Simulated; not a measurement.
The system is LaP2Ru2.

```
La Ru P
1.0
    -2.01271    2.01271    5.47562
     2.01271   -2.01271    5.47562
     2.01271    2.01271   -5.47562
La Ru P
1 2 2
Cartesian
  0.0000 0.0000 0.0000
  2.0127 0.0000 2.7378
  0.0000 2.0127 2.7378
  0.0000 0.0000 3.8867
  0.0000 0.0000 7.0645
```

The cell is a database's computed one.

* Program: an electronic-structure code
* Task: relaxation of cell and atoms
* Functional: r2SCAN
* Potentials or basis: built-in PAW
* Cutoff: 500 eV (not typed: the program's choice for these potentials)
* k mesh: 9 × 9 × 9
* Occupations: fermi-dirac, width 0.05 eV
* Spin: no spin polarisation
* Hubbard terms: La f U = 5 eV, Ru d U = 5 eV

At the start: volume 17.75 Å³/atom.

Problem. How do energy, volume and symmetry change on relaxing?

Solution. It ends after 5 steps and the volume is 17.84 Å³/atom (+0.6 %); space group I4/mmm (No. 139, to 0.05 Å).

The path:
```tsv
step	energy change (eV)	largest force (eV/Å)	volume (Å³)
1	0.0000	0.4594	88.73
2	-0.0038	0.1933	90.29
3	-0.0144	0.0319	89.05
4	-0.0145	0.0018	89.22
5	-0.0147	0.0019	89.22
```

Final structure:
```
La Ru P
1.0
    -2.01993    2.01993    5.46662
     2.01993   -2.01993    5.46662
     2.01993    2.01993   -5.46662
La Ru P
1 2 2
Cartesian
  0.0000 0.0000 0.0000
  2.0199 0.0000 2.7333
  0.0000 2.0199 2.7333
  0.0000 0.0000 3.8515
  0.0000 0.0000 7.0817
```

Caveat: the magnetic or orbital state may not be the lowest; the plane-wave basis is chosen anew once the cell has moved, so the energies of steps on either side of that aren't comparable; U without spin polarisation on a metal has little footing; the PAW data sets come from PBE, with cores solved anew for the run's functional, which leaves a small shift of forces and pressure; the U is typed as a test and isn't derived for this compound.

Time and hardware: the r2SCAN+U cell relaxation behind this (5 atoms in its input) took 91 s of wall time on 2 threads of Arm Neoverse V1, with a peak memory of 0.98 GiB. Command: `dft run input.yaml --threads 2 --pin off --max-ram 5632MiB --backend cpu --events-out ev --progress --plain --runs-dir out`. The host was shared with other jobs. The program was a development build.
